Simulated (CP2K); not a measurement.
# HfO2 (Fm-3m) in CP2K: further runs, part 2 of 3

CP2K 2026.2. The steps go on from the part before.

## 3. Band structure, PBE, spin-orbit coupling, no magnetisation

File hfo2_bands.inp:

```
&GLOBAL
  PROJECT hfo2_bands
  RUN_TYPE ENERGY_FORCE
  PRINT_LEVEL LOW
&END GLOBAL
&FORCE_EVAL
  METHOD QS
  STRESS_TENSOR ANALYTICAL
  &DFT
    BASIS_SET_FILE_NAME BASIS_MOLOPT_UZH
    POTENTIAL_FILE_NAME GTH_SOC_POTENTIALS
    &MGRID
      CUTOFF 600
      REL_CUTOFF 60
      NGRIDS 5
    &END MGRID
    &QS
      METHOD GPW
      EPS_DEFAULT 1.0E-9
    &END QS
    &KPOINTS
      SCHEME MONKHORST-PACK 9 9 9
      GAMMA_CENTERED T
    &END KPOINTS
    &SCF
      SCF_GUESS ATOMIC
      EPS_SCF 1.0E-6
      MAX_SCF 100
      ADDED_MOS 15
      CHOLESKY OFF
      EPS_EIGVAL 1.0E-7
      &DIAGONALIZATION ON
        ALGORITHM STANDARD
      &END DIAGONALIZATION
      &MIXING ON
        METHOD BROYDEN_MIXING
        ALPHA 0.4
        BETA 1.5
        NBUFFER 8
      &END MIXING
      &SMEAR ON
        METHOD FERMI_DIRAC
        ELECTRONIC_TEMPERATURE [K] 116.045
      &END SMEAR
    &END SCF
    &XC
      &XC_FUNCTIONAL
        &GGA_X_PBE
        &END GGA_X_PBE
        &GGA_C_PBE
        &END GGA_C_PBE
      &END XC_FUNCTIONAL
    &END XC
    &PRINT
      &KPOINTS ON
      &END KPOINTS
      &MULLIKEN ON
      &END MULLIKEN
      &MO ON
        ENERGIES T
        OCCUPATION_NUMBERS T
        &EACH
          QS_SCF 0
        &END EACH
        ADD_LAST NUMERIC
      &END MO
    &END PRINT
  &END DFT
  &PROPERTIES
    &BANDSTRUCTURE ON
      &BANDSTRUCTURE_PATH
        NPOINTS 10
        SPECIAL_POINT GAMMA 0.00000000 0.00000000 0.00000000
        SPECIAL_POINT X 0.50000000 0.00000000 0.50000000
        SPECIAL_POINT W 0.50000000 0.25000000 0.75000000
        SPECIAL_POINT K 0.37500000 0.37500000 0.75000000
        SPECIAL_POINT GAMMA 0.00000000 0.00000000 0.00000000
        SPECIAL_POINT L 0.50000000 0.50000000 0.50000000
        SPECIAL_POINT U 0.62500000 0.25000000 0.62500000
        SPECIAL_POINT W 0.50000000 0.25000000 0.75000000
        SPECIAL_POINT L 0.50000000 0.50000000 0.50000000
        SPECIAL_POINT K 0.37500000 0.37500000 0.75000000
      &END BANDSTRUCTURE_PATH
      &SOC ON
      &END SOC
    &END BANDSTRUCTURE
  &END PROPERTIES
  &SUBSYS
    &CELL
      A 3.6168511858 0.0000000000 0.0000000000
      B 1.8084255929 3.1322850086 0.0000000000
      C 1.8084255929 1.0440950029 2.9531466269
      PERIODIC XYZ
    &END CELL
    &COORD
      Hf  0.0000000000 0.0000000000 0.0000000000
      O   5.4252767787 3.1322850086 2.2148599702
      O   1.8084255929 1.0440950029 0.7382866567
    &END COORD
    &KIND Hf
      BASIS_SET TZVP-MOLOPT-PBE-GTH-q12
      POTENTIAL GTH-PBE-q12
    &END KIND
    &KIND O
      BASIS_SET TZVP-MOLOPT-PBE-GTH-q6
      POTENTIAL GTH-PBE-q6
    &END KIND
    &PRINT
      &ATOMIC_COORDINATES ON
      &END ATOMIC_COORDINATES
      &CELL ON
      &END CELL
    &END PRINT
  &END SUBSYS
  &PRINT
    &FORCES ON
    &END FORCES
    &STRESS_TENSOR ON
    &END STRESS_TENSOR
  &END PRINT
&END FORCE_EVAL
```

Potentials or basis: GTH_SOC_POTENTIALS Hf GTH-PBE-q12, O GTH-PBE-q6; TZVP-MOLOPT-PBE-GTH basis.

Launch:

```bash
> OMP_NUM_THREADS=2 cp2k.psmp -i hfo2_bands.inp -o hfo2_bands.out
```

hfo2_bands.out:

```text

 CP2K| version string:                                       CP2K version 2026.2
 CP2K| Input file name                                            hfo2_bands.inp

 GLOBAL| Force Environment number                                              1
 GLOBAL| Basis set file name                                    BASIS_MOLOPT_UZH
 GLOBAL| Potential file name                                  GTH_SOC_POTENTIALS
 GLOBAL| MM Potential file name                                     MM_POTENTIAL
 GLOBAL| Coordinate file name                                      __STD_INPUT__
 GLOBAL| Method name                                                        CP2K
 GLOBAL| Project name                                                 hfo2_bands
 GLOBAL| Run type                                                   ENERGY_FORCE
 GLOBAL| FFT library                                                       FFTW3
[... 5 lines left out ...]
 GLOBAL| Global print level                                                  LOW
 GLOBAL| Total number of message passing processes                             1
 GLOBAL| Number of threads for this process                                    2
 GLOBAL| CPU model name                                                  UNKNOWN

 CELL| Volume [angstrom^3]:                                            33.456224
 CELL| Vector a [angstrom]:       3.617     0.000     0.000   |a| =     3.616851
 CELL| Vector b [angstrom]:       1.808     3.132     0.000   |b| =     3.616851
 CELL| Vector c [angstrom]:       1.808     1.044     2.953   |c| =     3.616851
 CELL| Angle (b,c), alpha [degree]:                                    60.000000
 CELL| Angle (a,c), beta  [degree]:                                    60.000000
 CELL| Angle (a,b), gamma [degree]:                                    60.000000
[... 664 lines left out ...]
 Number of Gaussian basis functions for MOs                                   69
 Number of cells considered in the DFT calculation                           381
 Number of cells for G, χ, W, Σ                                              729
 Number of special k-points for the bandstructure                             10
 Number of k-points for the bandstructure                                    820

 SOC requested, SOC energy window occ (eV):                            no window
 SOC requested, SOC energy window virt (eV):                           no window

 SCF valence band maximum (eV):                                            8.507
 SCF conduction band minimum (eV):                                        12.379
 SCF indirect band gap (eV):                                               3.872
 SCF direct band gap (eV):                                                 3.872

 SCF+SOC valence band maximum (eV):                                        8.507
 SCF+SOC conduction band minimum (eV):                                    12.365
 SCF+SOC indirect band gap (eV):                                           3.858
 SCF+SOC direct band gap (eV):                                             3.858

 ENERGY| Total FORCE_EVAL ( QS ) energy [hartree]            -81.557609918584234

 FORCES| Atomic forces [hartree/bohr]
 FORCES|   Atom     x               y               z               |f|
 FORCES|      1  8.14503907E-13  3.36648735E-08  1.82383136E-09   3.37142413E-08
 FORCES|      2  3.44401450E-08  5.72523459E-07  2.48824506E-07   6.25206262E-07
 FORCES|      3 -3.44405471E-08 -6.06143102E-07 -2.50678037E-07   6.56837186E-07
 FORCES| Sum     4.12390863E-13  4.52310607E-11 -2.96987391E-11
 FORCES| Total atomic force                                       5.41113114E-11

 STRESS| Analytical stress tensor [bar]
 STRESS|                        x                   y                   z
 STRESS|      x       -8.01028106795E+04   1.65571477759E+01   1.17078137967E+01
 STRESS|      y        1.65571477759E+01  -8.01328704466E+04   5.52440378018E+00
 STRESS|      z        1.17078137967E+01   5.52440378018E+00  -8.01279595552E+04
 STRESS| 1/3 Trace                                            -8.01212135604E+04
 STRESS| Determinant                                          -5.14330772164E+14

 STRESS| Eigenvectors and eigenvalues of the analytical stress tensor [bar]
 STRESS|                        1                   2                   3
 STRESS| Eigenvalues  -8.01402134247E+04  -8.01324744974E+04  -8.00909527592E+04
 STRESS|      x          -0.394934492896     -0.317079613756      0.862257075855
 STRESS|      y           0.917983202864     -0.098891312485      0.384092889252
 STRESS|      z          -0.036518291040      0.943229042627      0.330129349747
```

Results:

* Free energy: -2219.2954 eV
* Pressure: -8.0 GPa
* Band gap along the path: 3.86 eV, direct
* Mulliken charges: Hf +2.62; O -1.31 e

Caveat: Mulliken charges move with the basis; the basis of atomic orbitals isn't converged, which shifts pressures, moduli and gaps.

## 4. Band structure, LDA

File hfo2_bands.inp:

```
&GLOBAL
  PROJECT hfo2_bands
  RUN_TYPE ENERGY_FORCE
  PRINT_LEVEL LOW
&END GLOBAL
&FORCE_EVAL
  METHOD QS
  STRESS_TENSOR ANALYTICAL
  &DFT
    BASIS_SET_FILE_NAME BASIS_MOLOPT_UZH
    POTENTIAL_FILE_NAME GTH_POTENTIALS
    &MGRID
      CUTOFF 600
      REL_CUTOFF 60
      NGRIDS 4
    &END MGRID
    &QS
      METHOD GPW
      EPS_DEFAULT 1.0E-10
    &END QS
    &KPOINTS
      SCHEME MONKHORST-PACK 9 9 9
      GAMMA_CENTERED T
      SYMMETRY T
      SYMMETRY_BACKEND SPGLIB
    &END KPOINTS
    &SCF
      SCF_GUESS ATOMIC
      EPS_SCF 1.0E-6
      MAX_SCF 100
      ADDED_MOS 15
      CHOLESKY OFF
      EPS_EIGVAL 1.0E-7
      &DIAGONALIZATION ON
        ALGORITHM STANDARD
      &END DIAGONALIZATION
      &MIXING ON
        METHOD BROYDEN_MIXING
        ALPHA 0.4
        BETA 1.5
        NBUFFER 8
      &END MIXING
      &SMEAR ON
        METHOD FERMI_DIRAC
        ELECTRONIC_TEMPERATURE [K] 580.226
      &END SMEAR
    &END SCF
    &XC
      &XC_FUNCTIONAL
        &LDA_X
        &END LDA_X
        &LDA_C_PW
        &END LDA_C_PW
      &END XC_FUNCTIONAL
    &END XC
    &PRINT
      &KPOINTS ON
      &END KPOINTS
      &MULLIKEN ON
      &END MULLIKEN
      &MO ON
        ENERGIES T
        OCCUPATION_NUMBERS T
        &EACH
          QS_SCF 0
        &END EACH
        ADD_LAST NUMERIC
      &END MO
      &LOWDIN ON
      &END LOWDIN
      &HIRSHFELD ON
        SHAPE_FUNCTION DENSITY
      &END HIRSHFELD
      &BAND_STRUCTURE
        FILE_NAME bands.bs
        ADDED_MOS 2
        &KPOINT_SET
          UNITS B_VECTOR
          NPOINTS 6
          SPECIAL_POINT GAMMA 0.00000000 0.00000000 0.00000000
          SPECIAL_POINT X 0.50000000 0.00000000 0.50000000
          SPECIAL_POINT W 0.50000000 0.25000000 0.75000000
          SPECIAL_POINT K 0.37500000 0.37500000 0.75000000
          SPECIAL_POINT GAMMA 0.00000000 0.00000000 0.00000000
          SPECIAL_POINT L 0.50000000 0.50000000 0.50000000
          SPECIAL_POINT U 0.62500000 0.25000000 0.62500000
          SPECIAL_POINT W 0.50000000 0.25000000 0.75000000
          SPECIAL_POINT L 0.50000000 0.50000000 0.50000000
          SPECIAL_POINT K 0.37500000 0.37500000 0.75000000
        &END KPOINT_SET
        &KPOINT_SET
          UNITS B_VECTOR
          NPOINTS 6
          SPECIAL_POINT U 0.62500000 0.25000000 0.62500000
          SPECIAL_POINT X 0.50000000 0.00000000 0.50000000
        &END KPOINT_SET
      &END BAND_STRUCTURE
    &END PRINT
  &END DFT
  &SUBSYS
    &CELL
      ABC 3.6168511858 3.6168511858 3.6168511858
      ALPHA_BETA_GAMMA 59.9999999994 59.9999999999 59.9999999999
      PERIODIC XYZ
    &END CELL
    &COORD
      SCALED
      Hf  0.0000000000 0.0000000000 0.0000000000
      O   0.7500000000 0.7500000000 0.7500000000
      O   0.2500000000 0.2500000000 0.2500000000
    &END COORD
    &KIND Hf
      BASIS_SET TZVP-MOLOPT-PBE-GTH-q12
      POTENTIAL GTH-PADE-q12
    &END KIND
    &KIND O
      BASIS_SET TZVP-MOLOPT-PBE-GTH-q6
      POTENTIAL GTH-PADE-q6
    &END KIND
    &PRINT
      &ATOMIC_COORDINATES ON
      &END ATOMIC_COORDINATES
      &CELL ON
      &END CELL
    &END PRINT
  &END SUBSYS
  &PRINT
    &FORCES ON
    &END FORCES
    &STRESS_TENSOR ON
    &END STRESS_TENSOR
  &END PRINT
&END FORCE_EVAL
```

Potentials or basis: GTH_POTENTIALS Hf GTH-PADE-q12, O GTH-PADE-q6; TZVP-MOLOPT-PBE-GTH basis.

Launch:

```bash
> OMP_NUM_THREADS=2 cp2k.psmp -i hfo2_bands.inp -o hfo2_bands.out
```

The run converged. Its results:

```
Free energy             : -2233.2011 eV
Pressure                : -30.2 GPa
Band gap on the k mesh  : 3.73 eV, indirect (least direct gap 4.16 eV)
Band gap along the path : 3.68 eV, indirect (least direct gap 3.91 eV)
Mulliken charges        : Hf +0.80; O -0.40 e
Hirshfeld charges       : Hf +0.66; O -0.33 e
```

Levels at the corners of the path, in eV from the valence-band top:
| point | band 10 | band 11 | band 12 | band 13 | band 14 | band 15 |
| --- | --- | --- | --- | --- | --- | --- |
| Γ | -0.57 | -0.57 | -0.57 | 3.68 | 3.68 | 5.43 |
| X | -1.50 | -1.50 | 0.00 | 3.91 | 5.28 | 6.79 |
| W | -2.44 | -1.37 | -0.20 | 5.05 | 5.16 | 7.34 |
| K | -2.20 | -1.22 | -0.32 | 4.52 | 5.38 | 7.20 |
| Γ | -0.57 | -0.57 | -0.57 | 3.68 | 3.68 | 5.43 |
| L | -2.63 | -1.74 | -1.74 | 4.48 | 4.48 | 7.55 |
| U | -2.20 | -1.22 | -0.32 | 4.52 | 5.38 | 7.20 |
| W | -2.44 | -1.37 | -0.20 | 5.05 | 5.16 | 7.34 |
| L | -2.63 | -1.74 | -1.74 | 4.48 | 4.48 | 7.55 |
| K | -2.20 | -1.22 | -0.32 | 4.52 | 5.38 | 7.20 |
| U | -2.20 | -1.22 | -0.32 | 4.52 | 5.38 | 7.20 |
| X | -1.50 | -1.50 | 0.00 | 3.91 | 5.28 | 6.79 |

Caveat: Mulliken charges move with the basis; the pressure on the cell as given is tens of GPa; spin-orbit coupling is left out, which moves the levels of the heavy elements; the basis of atomic orbitals isn't converged, which shifts pressures, moduli and gaps. LDA gaps usually lie below the measured ones, often by a third to a half.

## 5. Band structure, PBEsol

hfo2_bands.inp: that of step 4 with these lines changed.

```diff
@@ -10,3 +10,3 @@
     BASIS_SET_FILE_NAME BASIS_MOLOPT_UZH
-    POTENTIAL_FILE_NAME GTH_POTENTIALS
+    POTENTIAL_FILE_NAME POTENTIAL_UZH
     &MGRID
@@ -14,3 +14,3 @@
       REL_CUTOFF 60
-      NGRIDS 4
+      NGRIDS 5
     &END MGRID
@@ -18,3 +18,3 @@
       METHOD GPW
-      EPS_DEFAULT 1.0E-10
+      EPS_DEFAULT 1.0E-9
     &END QS
@@ -44,3 +44,3 @@
         METHOD FERMI_DIRAC
-        ELECTRONIC_TEMPERATURE [K] 580.226
+        ELECTRONIC_TEMPERATURE 580.23
       &END SMEAR
@@ -49,6 +49,6 @@
       &XC_FUNCTIONAL
-        &LDA_X
-        &END LDA_X
-        &LDA_C_PW
-        &END LDA_C_PW
+        &GGA_X_PBE_SOL
+        &END GGA_X_PBE_SOL
+        &GGA_C_PBE_SOL
+        &END GGA_C_PBE_SOL
       &END XC_FUNCTIONAL
@@ -78,3 +78,3 @@
           UNITS B_VECTOR
-          NPOINTS 6
+          NPOINTS 8
           SPECIAL_POINT GAMMA 0.00000000 0.00000000 0.00000000
@@ -92,3 +92,3 @@
           UNITS B_VECTOR
-          NPOINTS 6
+          NPOINTS 8
           SPECIAL_POINT U 0.62500000 0.25000000 0.62500000
@@ -106,6 +106,5 @@
     &COORD
-      SCALED
       Hf  0.0000000000 0.0000000000 0.0000000000
-      O   0.7500000000 0.7500000000 0.7500000000
-      O   0.2500000000 0.2500000000 0.2500000000
+      O   5.4252767787 3.1322850086 2.2148599702
+      O   1.8084255929 1.0440950029 0.7382866567
     &END COORD
@@ -113,3 +112,3 @@
       BASIS_SET TZVP-MOLOPT-PBE-GTH-q12
-      POTENTIAL GTH-PADE-q12
+      POTENTIAL GTH-PBE-q12
     &END KIND
@@ -117,3 +116,3 @@
       BASIS_SET TZVP-MOLOPT-PBE-GTH-q6
-      POTENTIAL GTH-PADE-q6
+      POTENTIAL GTH-PBE-q6
     &END KIND
```

Potentials or basis: POTENTIAL_UZH Hf GTH-PBE-q12, O GTH-PBE-q6; TZVP-MOLOPT-PBE-GTH basis.

Launch:

```bash
> OMP_NUM_THREADS=2 cp2k.psmp -i hfo2_bands.inp -o hfo2_bands.out
```

hfo2_bands.out:

```text

 CP2K| version string:                                       CP2K version 2026.2
 CP2K| Input file name                                            hfo2_bands.inp

 GLOBAL| Force Environment number                                              1
 GLOBAL| Basis set file name                                    BASIS_MOLOPT_UZH
 GLOBAL| Potential file name                                       POTENTIAL_UZH
 GLOBAL| MM Potential file name                                     MM_POTENTIAL
 GLOBAL| Coordinate file name                                      __STD_INPUT__
 GLOBAL| Method name                                                        CP2K
 GLOBAL| Project name                                                 hfo2_bands
 GLOBAL| Run type                                                   ENERGY_FORCE
 GLOBAL| FFT library                                                       FFTW3
[... 5 lines left out ...]
 GLOBAL| Global print level                                                  LOW
 GLOBAL| Total number of message passing processes                             1
 GLOBAL| Number of threads for this process                                    2
 GLOBAL| CPU model name                                                  UNKNOWN

 CELL| Volume [angstrom^3]:                                            33.456224
 CELL| Vector a [angstrom]:       3.617     0.000     0.000   |a| =     3.616851
 CELL| Vector b [angstrom]:       1.808     3.132     0.000   |b| =     3.616851
 CELL| Vector c [angstrom]:       1.808     1.044     2.953   |c| =     3.616851
 CELL| Angle (b,c), alpha [degree]:                                    60.000000
 CELL| Angle (a,c), beta  [degree]:                                    60.000000
 CELL| Angle (a,b), gamma [degree]:                                    60.000000
[... 670 lines left out ...]
 KPOINTS| Number of k-points in set    1                                      73
 KPOINTS| In units of b-vector [2pi/Bohr]
 KPOINTS| Special point     1       GAMMA     0.000000     0.000000     0.000000
 KPOINTS| Special point     2           X     0.500000     0.000000     0.500000
 KPOINTS| Special point     3           W     0.500000     0.250000     0.750000
 KPOINTS| Special point     4           K     0.375000     0.375000     0.750000
 KPOINTS| Special point     5       GAMMA     0.000000     0.000000     0.000000
 KPOINTS| Special point     6           L     0.500000     0.500000     0.500000
 KPOINTS| Special point     7           U     0.625000     0.250000     0.625000
 KPOINTS| Special point     8           W     0.500000     0.250000     0.750000
 KPOINTS| Special point     9           L     0.500000     0.500000     0.500000
 KPOINTS| Special point    10           K     0.375000     0.375000     0.750000
 KPOINTS| Number of k-points in set    2                                       9
 KPOINTS| In units of b-vector [2pi/Bohr]
 KPOINTS| Special point     1           U     0.625000     0.250000     0.625000
 KPOINTS| Special point     2           X     0.500000     0.000000     0.500000

 ENERGY| Total FORCE_EVAL ( QS ) energy [hartree]            -81.435511589481507

 FORCES| Atomic forces [hartree/bohr]
 FORCES|   Atom     x               y               z               |f|
 FORCES|      1  3.57815689E-09  3.55569826E-08  3.34632186E-09   3.58928974E-08
 FORCES|      2 -2.39505204E-08  4.67459480E-07  7.03865193E-08   4.73335246E-07
 FORCES|      3  2.03681231E-08 -5.03015723E-07 -7.37371743E-08   5.08799419E-07
 FORCES| Sum    -4.24044143E-12  7.39015671E-13 -4.33310084E-12
 FORCES| Total atomic force                                       6.10763871E-12

 STRESS| Analytical stress tensor [bar]
 STRESS|                        x                   y                   z
 STRESS|      x       -1.39218770180E+05   7.89215727608E+00   5.57483324965E+00
 STRESS|      y        7.89215727608E+00  -1.39239158736E+05   1.99563790209E+00
 STRESS|      z        5.57483324965E+00   1.99563790209E+00  -1.39232769768E+05
 STRESS| 1/3 Trace                                            -1.39230232894E+05
 STRESS| Determinant                                          -2.69898607676E+15

 STRESS| Eigenvectors and eigenvalues of the analytical stress tensor [bar]
 STRESS|                        1                   2                   3
 STRESS| Eigenvalues  -1.39241857618E+05  -1.39234655128E+05  -1.39214185938E+05
 STRESS|      x          -0.321061567670     -0.290872299347      0.901283959270
 STRESS|      y           0.946994405840     -0.087545256811      0.309091286384
 STRESS|      z          -0.011002957505      0.952748200461      0.303561857689
```

What came out:

| Property | Result |
| --- | --- |
| Free energy | -2215.9730 eV |
| Pressure | -13.9 GPa |
| Band gap on the k mesh | 3.87 eV, indirect (least direct gap 3.99 eV) |
| Band gap along the path | 3.76 eV, direct |
| Mulliken charges | Hf +2.53; O -1.27 e |
| Hirshfeld charges | Hf +0.65; O -0.33 e |

Levels at the corners of the path, in eV from the valence-band top:
```tsv
point	band 10	band 11	band 12	band 13	band 14	band 15
Γ	-0.59	-0.59	-0.59	3.91	3.91	5.54
X	-1.43	-1.43	0.00	3.76	5.51	6.54
W	-2.49	-1.30	-0.20	4.77	5.16	6.99
K	-2.14	-1.24	-0.33	4.28	5.43	6.83
Γ	-0.59	-0.59	-0.59	3.91	3.91	5.54
L	-2.71	-1.81	-1.81	4.61	4.61	6.89
U	-2.14	-1.24	-0.33	4.28	5.43	6.83
W	-2.49	-1.30	-0.20	4.77	5.16	6.99
L	-2.71	-1.81	-1.81	4.61	4.61	6.89
K	-2.14	-1.24	-0.33	4.28	5.43	6.83
U	-2.14	-1.24	-0.33	4.28	5.43	6.83
X	-1.43	-1.43	0.00	3.76	5.51	6.54
```

Caveat: Mulliken charges move with the basis; the potentials were made for another functional, which shifts forces and pressure; spin-orbit coupling is left out, which moves the levels of the heavy elements; the mesh misses the band edges, which the band path finds closer together; the basis of atomic orbitals isn't converged, which shifts pressures, moduli and gaps. PBEsol gaps usually lie below the measured ones, often by a third to a half.

(Continued in part 3 of 3.)
